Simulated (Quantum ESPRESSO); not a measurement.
## Zr: phonons at P under several settings

```xyz
1
Lattice="-1.8100 1.8100 1.8100 1.8100 -1.8100 1.8100 1.8100 1.8100 -1.8100" Properties=species:S:1:pos:R:3 pbc="T T T"
Zr    0.0000    0.0000    0.0000
```

This isn't the form of Zr at room conditions, which is hcp.

All runs used Quantum ESPRESSO 7.5; potentials GBRV 1.5 PBE; k mesh 10 × 10 × 10; no spin polarisation; cutoff 612 eV; occupations cold, width 0.2 eV.

| level | geometry | volume (Å³/atom) | pressure (GPa) | frequencies (cm⁻¹) |
| --- | --- | --- | --- | --- |
| PBE | relaxed at 0 GPa | 22.70 | 0.0 | 117 117 117 |
| PBE | relaxed at 10 GPa | ? | 10.0 | ? |
| PBE | relaxed at 25 GPa | 18.55 | 25.0 | 52 52 52 |
| PBE | relaxed at 50 GPa | 16.32 | 50.0 | 256 256 256 |
| PBE | relaxed at 80 GPa | 14.64 | 80.0 | 348 348 348 |

**Question.** What stands in the row left open?

**Answer.** Volume 20.62 Å³/atom; frequencies 94 94 94 cm⁻¹.

Caveats: the q point doesn't lie on the k mesh, which can shift a metal's frequencies strongly unless the mesh is converged; the mesh is thin for the phonons of a metal (some runs); the cell is more than 3 GPa from zero pressure, which shifts response properties (some runs); the volume moved by over 15 % at a fixed basis, so the end points are rough (some runs).

For the row left open. Caveat: the mesh is thin for the phonons of a metal; the cell is more than 3 GPa from zero pressure, which shifts response properties; the q point doesn't lie on the k mesh, which can shift a metal's frequencies strongly unless the mesh is converged.

Cost: 5 timed runs behind this (PBE phonon) needed 99 s to 1.9 min of wall time each (median 1.8 min), on one thread of Arm Neoverse V1. The hosts were shared with other jobs.
